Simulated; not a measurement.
## SrAlGeH (P3m1): elastic constants by finite strains

Method: PBEsol, all-electron LAPW, scalar-relativistic.

Cell and atoms were relaxed beforehand by PAW with this functional.

The structure is one entry of a database and needn't be the stable phase.

Launched as:

```sh
dft run input.yaml --threads 2 --pin off --max-ram 5120MiB --backend cpu --events-out ev --progress --plain --runs-dir out
```

input.yaml:

```yaml
crystal:
  lattice:
    - [4.23028475024, 0.0, 0.0]
    - [-2.11514237512, 3.66353405895, 0.0]
    - [0.0, 0.0, 4.83777499907]
  atoms:
    - { symbol: Sr, position: [0.333333333333, 0.666666666667, 0.005277085869] }
    - { symbol: Al, position: [0.0, 0.0, 0.462144796724] }
    - { symbol: Ge, position: [0.666666666667, 0.333333333333, 0.562454651957] }
    - { symbol: H, position: [0.0, 0.0, 0.099321465451] }
kpoints:
  mp_grid: { grid: [6, 6, 4] }
scf:
  occupations: { method: fixed }
hamiltonian:
  xc: pbesol
  pseudopotentials: { kind: all_electron, lapw: { basis_error: 0.001 } }
elastic:
  mode: relaxed_ion
  stencil: two_point
  amplitude: 0.008
```

Output (shortened where marked):

```
Warning: RAYON_NUM_THREADS=2 ignored (pool sized by the plan → 2); use --threads N
LAPW: plane waves up to 8.974 Å⁻¹, error target 1.0e-3 eV per atom; small_component_spin mean_spin; H in spheres of 0.635 Å, 1 of its electrons in bands, Dirac shells []; Al in spheres of 1.068 Å, 11 of its electrons in bands, ...
Engine: dft, x86_64-unknown-linux-gnu
Pseudopotentials: kind: all_electron
Pseudopotential: Sr, LAPW, valence charge 28, lapw/all_electron/scalar/gaussian/Sr, Koelling and Harmon's equation, gaussian nucleus
Pseudopotential: Al, LAPW, valence charge 11, lapw/all_electron/scalar/gaussian/Al, Koelling and Harmon's equation, gaussian nucleus
Pseudopotential: Ge, LAPW, valence charge 22, lapw/all_electron/scalar/gaussian/Ge, Koelling and Harmon's equation, gaussian nucleus
Pseudopotential: H, LAPW, valence charge 1, lapw/all_electron/scalar/gaussian/H, Koelling and Harmon's equation, gaussian nucleus
Functional definition: PBEsol
  exchange = pbesol_x
  correlation = pbesol_c
davidson cushion auto → on  (no smearing: the cushion is to keep the highest requested band from converging to the state above it; pin scf.eigensolver.cushion to override)
Crystal: 4 atoms, lattice volume = 74.975 Å³
Basis set: ecut = 306.85173221139644 eV, 901 PW (Γ), exchange–correlation at level 2
Bands: 38, of which v1, the nominal top of the filled ones, is band 31 counted from 1 (30 counted from 0)
Symmetry: 6 space group operations
Space group: P3m1 (ITA 156), of the structure as read, at distance tolerance 4.2e-5 Å
k-points: 24 of 144 (time reversal used)
Non-local potential: Sr, projectors of the file, none
Non-local potential: Al, projectors of the file, none
Non-local potential: Ge, projectors of the file, none
Non-local potential: H, projectors of the file, none
Initial density: superposition of atomic densities (chi_scale 0.1, normalization cell, long waves kept (reshape's long-wave potential 0.00 eV rms))
Initial wavefunctions: plane waves of lowest kinetic energy (no species holds an atomic orbital)
Functional: x = pbesol(κ = 0.804, μ = 0.12345679012345678), c = pbesol(β = 0.046)
iter 1 solved again at ethr=2.06e-3 eV; its pass at ethr=1.00e-1 eV (dr2=1.28e0 eV) is discarded
SCF iter   1: F=—  HF=-150154.802662 eV  |F-HF|=—  |Δ(HF+E_count)|=         —  Δρ=3.67e-2  dr2=1.28e0  ethr=2.06e-3  ⟨swp⟩=2.0  Hψ=5688  notcnv=0
preconditioner: auto → Resta (q_TF=auto, 2.643 Å⁻¹)  ε∞=2.7  [insulator: Δε(μ)=1.193 eV  Ē_g=13.150 eV  n_scr=22 (ndim 8)  ℏωp=17.2 eV  f_vac=0.000  ε∞_Penn≈2.7]
SCF iter   2: F=—  HF=-150154.428169 eV  |F-HF|=—  |Δ(HF+E_count)|=   3.74e-1  Δρ=1.87e-2  dr2=3.56e-1  ethr=2.06e-3  ⟨swp⟩=3.0  Hψ=2711  notcnv=0
iter 3 solved again at ethr=7.59e-6 eV; its pass at ethr=5.74e-4 eV (dr2=4.71e-3 eV) is discarded
SCF iter   3: F=—  HF=-150154.333121 eV  |F-HF|=—  |Δ(HF+E_count)|=   9.50e-2  Δρ=2.66e-3  dr2=4.71e-3  ethr=7.59e-6  ⟨swp⟩=2.7  Hψ=4857  notcnv=0
SCF iter   4: F=—  HF=-150154.324961 eV  |F-HF|=—  |Δ(HF+E_count)|=         —  Δρ=1.60e-3  dr2=2.64e-3  ethr=7.59e-6  ⟨swp⟩=3.0  Hψ=2802  notcnv=0
the basis was enlarged: its passes take 113.8 KiB over the memory plan, 2 of 2 planned eigensolver slots
[... 135 lines left out ...]
Fermi energy:    9.416975 eV
--- Per-component energies (eV) ---
  E_band       = -4813.869450
  E_kinetic    = 153913.899598
  E_xc         = -5443.111918
  E_electrostatic = -298625.111853  (all electrons and nuclei)
  E_smearing   = -0.000000  (= −TS)
  E_closure    = 0.000000  (closes the sum)
  Σ components = -150154.324173   (vs F -150154.324173, Δ=0.00e0)
  Basis errors (estimates in eV, not in F): energy 4.1e-4 per atom: plane waves 3.7e-4 (2.3e-4 summed), levels above the bands 0.0e0, relativity 1.4e-8, radial functions 4.0e-5, core shells 1.6e-10; eigenvalues (radial functions ...
--- Forces (eV/Å), atoms counted from 1 ---
  atom   1  Sr     0.00000000    -0.00000000     0.00000002
  atom   2  Al     0.00000000    -0.00000000    -0.00000555
  atom   3  Ge    -0.00000000     0.00000000     0.00000389
  atom   4  H      0.00000000     0.00000000     0.00000164
  max |Σ_I F_I| component: 6.25e-10 eV/Å
--- Stress (GPa, compression-positive) ---
        0.023924       0.000000       0.000000
        0.000000       0.023924      -0.000000
        0.000000      -0.000000      -0.148332
  P = ⅓ Tr σ = -0.0335 GPa (-0.335 kbar)
--- Elastic constants: 3 strain directions × 2 members + reference (group order 6) ---
  dense FFT box of the reference and of every strained cell: 30×30×30
  strains applied: 11, 33, 23; error gains: componentwise 1.00 (the most a stress slope's error grows in a printed constant), spectral 1.41 (1 for all six strains in a standard setting)
  reference relaxed by the batch: 6 steps; max|allowed force component| 9.98e-3 eV/Å at the deck's positions, 5.53e-6 at the last accepted step, 5.55e-6 by the solve of record
  largest displacement 2.6e-3 Å; the constants are those of the deck's cell at these positions:
  atoms:
    - { symbol: Sr, position: [0.3333333333333333, 0.6666666666666666, 0.0053887128197056345] }
    - { symbol: Al, position: [-1.3912693830458918e-20, 5.565077532183561e-21, 0.462258673932275] }
    - { symbol: Ge, position: [0.6666666666666667, 0.3333333333333333, 0.5619088154995522] }
    - { symbol: H, position: [-3.9135883818089034e-20, 1.565435352723561e-20, 0.09964179774946695] }
  C = ∂σ_k/∂η_j (tension-positive GPa; Voigt order 11 22 33 23 13 12):
       143.784     38.297     22.791     15.395      0.000     -0.000
        38.297    143.784     22.791    -15.395      0.000     -0.000
        22.627     22.627     60.512      0.000     -0.000     -0.000
        15.404    -15.404     -0.000     42.920      0.000      0.000
         0.000     -0.000      0.000      0.000     42.920     15.404
        -0.000     -0.000      0.000      0.000     15.395     52.743
  reference stress σ⁰ (GPa):     -0.024     -0.024      0.148      0.000     -0.000      0.000
  no Pulay correction (none for the plane-wave cutoff is built on LAPW): the batch's stresses and constants are at fixed plane waves
  C* (energy form; C + prestress term) asymmetry max|C*_kj − C*_jk| = 8.555e-3 GPa — a small one proves nothing (zero by symmetry where the batch's group is 432, −43m or m−3m); a large one is finite-difference/SCF noise where ...
  moduli (Voigt/Reuss/Hill, GPa): K = 57.28/47.05/52.16   G = 45.34/38.81/42.08   E = 99.48   ν = 0.182
  mechanically stable: yes (min eigenvalue of sym C = 31.67 GPa)
  where every solve meets its electron count the energy-path curvature estimates C_jj along a normal strain and C_jj − ¼(σ⁰_aa + σ⁰_bb) along a shear (ab), closely only under elastic.basis: deformed
  strain η (Voigt 11):  stress-route row diagonal C_11 = 143.78 GPa, energy-path curvature d²(F+E_count)/dδ²/Ω₀ = 143.79 GPa
         δ    σ_11 (GPa)             F (eV)   n_scf  n_hpsi   n_pw
    -8.000e-3      -1.2027     -150154.3218947       2   12927    930   relax 6 steps, max|allowed force component| 6.36e-6 eV/Å
     8.000e-3       1.0978     -150154.3221452       2   12926    930   relax 7 steps, max|allowed force component| 8.91e-7 eV/Å
  strain η (Voigt 33):  stress-route row diagonal C_33 = 60.51 GPa, energy-path curvature d²(F+E_count)/dδ²/Ω₀ = 60.51 GPa
         δ    σ_33 (GPa)             F (eV)   n_scf  n_hpsi   n_pw
    -8.000e-3      -0.3401     -150154.3238169       2    6600    930   relax 4 steps, max|allowed force component| 5.16e-6 eV/Å
     8.000e-3       0.6281     -150154.3227169       2    6601    930   relax 6 steps, max|allowed force component| 9.48e-7 eV/Å
  strain η (Voigt 23):  stress-route row diagonal C_44 = 42.92 GPa, energy-path curvature d²(F+E_count)/dδ²/Ω₀ = 42.89 GPa
         δ    σ_23 (GPa)             F (eV)   n_scf  n_hpsi   n_pw
    -8.000e-3      -0.3419     -150154.3235330       2   12925    930   relax 6 steps, max|allowed force component| 1.82e-5 eV/Å
     8.000e-3       0.3449     -150154.3235286       2   12925    930   relax 7 steps, max|allowed force component| 2.79e-6 eV/Å
```

Self-consistency was reached.

### Elastic moduli

Elastic constants of a crystal by Kohn-Sham DFT: slopes of the stress over finite engineering strains of the given cell, Voigt indices, Cartesian axes as in the input; Hill averages of a grain aggregate, Debye temperature from the mean sound speed over directions.

- Bulk modulus: 52.16 GPa
- Shear modulus: 42.08 GPa
- Young modulus: 99.48 GPa
- Poisson ratio: 0.1821
- Bulk over shear modulus: 1.24
- Elastic anisotropy index: 1.058
- Least young modulus: 54.85 GPa
- Largest young modulus: 147 GPa
- Longitudinal sound speed: 5096 m/s
- Transverse sound speed: 3177 m/s
- Elastic debye temperature: 384 K
- Linear compressibility (x, y, z): 3.785, 3.785, 13.68 1/TPa

### Strained cells

Stress of each strained cell less that at rest, tension positive.

```tsv
strain component	strain	stress xx (GPa)	stress yy (GPa)	stress zz (GPa)	stress yz (GPa)	stress xz (GPa)	stress xy (GPa)	relaxation steps
xx	-0.008	-1.179	-0.316	-0.188	-0.1275	0	0	6
xx	0.008	1.122	0.2968	0.1741	0.1189	0	0	7
zz	-0.008	-0.1878	-0.1878	-0.4884	0	0	0	4
zz	0.008	0.1769	0.1769	0.4798	0	0	0	6
yz	-0.008	-0.1246	0.1182	-0.0052	-0.3419	0	0	6
yz	0.008	0.1217	-0.1282	-0.0052	0.3449	0	0	7
```

Elastic constants:

```json
{
  "Pressure at rest": "-0.033 GPa",
  "Least elastic eigenvalue": "31.67 GPa",
  "Elastically stable": "yes"
}
```

| index | elastic (GPa) |
| --- | --- |
| 11 | 143.8 |
| 12 | 38.3 |
| 13 | 22.71 |
| 14 | 15.4 |
| 33 | 60.51 |
| 44 | 42.92 |

Caveats: constants at zero field, no piezoelectric stiffening.

Time and hardware: 10 min on 2 threads of Intel(R) Xeon(R) Platinum 8488C (Sapphire Rapids), with other jobs on the host, peak memory 0.58 GiB.
